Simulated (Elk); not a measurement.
**Eu: levels along high-symmetry lines**

```xyz
2
Lattice="1.9971 -3.4797 0.0000 1.9971 3.4797 0.0000 0.0000 0.0000 6.3407" Properties=species:S:1:pos:R:3 pbc="T T T"
Eu    1.9971   -2.3444    4.7555
Eu    1.9971    2.3444    1.5852
```

Atoms are numbered in the order listed.

The cell is the one relaxed in the Materials Project (mp-21462), not relaxed further here; entries there can be hypothetical.

Semilocal functionals without a Hubbard term describe localised f shells poorly; where the shell is localised, the real material differs.

Runs of this kind can end on a higher state of the open shell or of the magnetic order, so this needn't be the ground state of the method.

No spin–orbit coupling, which matters for the heavy atoms here.

Level of theory: DFT, PBE, all-electron APW+lo, Dirac cores, scalar-relativistic bands (Elk 11.2.3 with local patches).

The runs use a Γ-centred 10×10×5 k mesh, Fermi–Dirac smearing of 0.0816 eV, R·Kmax = 8 on the mean sphere radius, lmax = 10, spin-polarised from start moments Eu1 up, Eu2 up, ending with a cell moment of 15.43 μB; no run of a second program bears this one out, and levels, gaps and moments can depend on Elk's basis and start.

Points in fractions of the reciprocal vectors of this cell: Γ (0, 0, 0), Y (-0.5, 0.5, 0), C0 (-0.332, 0.668, 0), Σ0 (0.332, 0.332, 0), Z (0, 0, 0.5), A0 (0.332, 0.332, 0.5), E0 (-0.332, 0.668, 0.5), T (-0.5, 0.5, 0.5). The path joins them by straight lines in the order Γ–Y–C0–Σ0–Γ–Z–A0–E0–T; legs that retrace an earlier one aren't tabulated. Energies are in eV from the Fermi level.

**Question.** Is there a gap?

**Answer.** none: bands cross the Fermi level, a metal.

**Question.** List the levels between -8 and 4 eV at the symmetry points.

**Answer.** 
Γ spin-up: -4.35, -1.74, -0.77, -0.77, -0.73 (×3), -0.72 (×3), -0.70 (×2), -0.67 (×2), -0.63 (×2), 0.61, 1.67, 1.77, 1.94, 2.27 (×2), 2.65, 2.79
Γ spin-down: -3.18, -0.55, 1.78, 2.89, 2.98, 3.09, 3.42 (×2), 3.65, 3.70, 3.73, 3.79, 3.84 (×2), 3.89
Y spin-up: -1.63, -1.07, -0.83, -0.74, -0.73 (×2), -0.72 (×3), -0.72, -0.68, -0.67, -0.66, -0.65, -0.64, -0.63, -0.45, -0.12, 1.18, 1.53, 1.81
Y spin-down: -0.38, 0.14, 0.60, 1.12, 2.33, 2.81, 2.98, 3.72, 3.85, 3.86, 3.90, 3.94, 3.96
C0 spin-up: -0.89, -0.82, -0.82, -0.76, -0.75 (×2), -0.71 (×2), -0.70, -0.65 (×2), -0.64 (×3), -0.60 (×2), -0.37, -0.30, 1.02, 1.11, 2.13
C0 spin-down: 0.64, 0.65 (×2), 0.80, 2.16, 2.25, 3.13, 3.59, 3.60, 3.85, 3.94 (×2), 4.00
Σ0 spin-up: -0.89, -0.82, -0.82, -0.76, -0.75 (×2), -0.71 (×2), -0.70, -0.65 (×2), -0.64 (×3), -0.60 (×2), -0.37, -0.30, 1.02, 1.11, 2.13
Σ0 spin-down: 0.64, 0.65 (×2), 0.80, 2.16, 2.25, 3.13, 3.59, 3.60, 3.85, 3.94 (×2), 4.00
Z spin-up: -3.13 (×2), -0.80 (×2), -0.74 (×4), -0.72 (×2), -0.64 (×4), -0.63 (×2), 0.98 (×2), 1.64 (×2), 1.67 (×2)
Z spin-down: -1.93 (×2), 2.06 (×2), 2.91 (×2), 2.95 (×2), 3.73 (×2), 3.86 (×2), 3.86 (×2)
A0 spin-up: -0.89 (×2), -0.81 (×2), -0.75 (×4), -0.74 (×2), -0.69 (×2), -0.64 (×2), -0.17 (×2), -0.13 (×2), 0.40 (×2), 2.63 (×2)
A0 spin-down: 0.80 (×2), 0.86 (×2), 1.62 (×2), 3.39 (×2), 3.76 (×2), 3.94 (×2)
E0 spin-up: -0.89 (×2), -0.81 (×2), -0.75 (×4), -0.74 (×2), -0.69 (×2), -0.64 (×2), -0.17 (×2), -0.13 (×2), 0.40 (×2), 2.63 (×2)
E0 spin-down: 0.80 (×2), 0.86 (×2), 1.62 (×2), 3.39 (×2), 3.76 (×2), 3.94 (×2)
T spin-up: -1.53 (×2), -0.79 (×2), -0.74 (×4), -0.72 (×2), -0.71 (×2), -0.65 (×2), -0.65 (×2), 0.19 (×2), 1.16 (×2), 2.69 (×2)
T spin-down: -0.35 (×2), 1.38 (×2), 2.20 (×2), 3.54 (×2), 3.79 (×2), 3.92 (×2)

Time and hardware: the Elk run behind this (2 atoms in its input) took 6.6 min of wall time on one thread (processor not recorded).
